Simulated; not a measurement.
Runs of the program on MgGeP2. The structure is tetragonal, space group I-42d (No. 122). The conventional cell has a = 5.759 Å, b = 5.759 Å, c = 10.624 Å, α = 90.00°, β = 90.00°, γ = 90.00°. Ge (site symmetry -4) has 4 P at 2.33 Å as nearest neighbours. P (site symmetry 2) is surrounded by 2 Ge at 2.33 Å and 2 Mg at 2.54 Å. Around Mg (site symmetry -4) lie 4 P at 2.54 Å. The cell comes from a database or a generator and needn't be the stable form of this composition.

```tsv
level	gap on the mesh (eV)	pressure (GPa)	largest force (eV/Å)
PBEsol	1.35	(c)	0.03
PBE	(d)	1.8	0.16
RPBE	1.58	3.5	0.18
revPBE	1.55	(a)	0.16
BLYP	1.63	4.5	(b)
LDA	1.33	-1.9	0.02
```

Alike in all rows: task band structure; potentials or basis built-in PAW; no spin polarisation; cell as given; k mesh 5 × 5 × 5; cutoff (eV) 420; smearing fermi-dirac 0.05 eV.

Question: Estimate the missing entries.

Answer: (a) 3.1; (b) 0.40; (c) -0.2; (d) 1.48.

Caveats: the PAW data sets come from PBE, with cores solved anew for the run's functional, which leaves a small shift of forces and pressure (some runs).

A k mesh can miss the band edges, and the runs leave out spin-orbit coupling on Ge.

Time and hardware: 6 timed runs behind this (inputs of 8 atoms) needed 6.5 to 12 s of wall time each (median 6.8 s), on 4 threads of Intel Xeon Platinum 8559C (Emerald Rapids). For example: RPBE band structure, 6.5 s; LDA band structure, 12 s. This isn't a like-for-like benchmark. The hosts were shared, so the times are rough. The program was a development build.
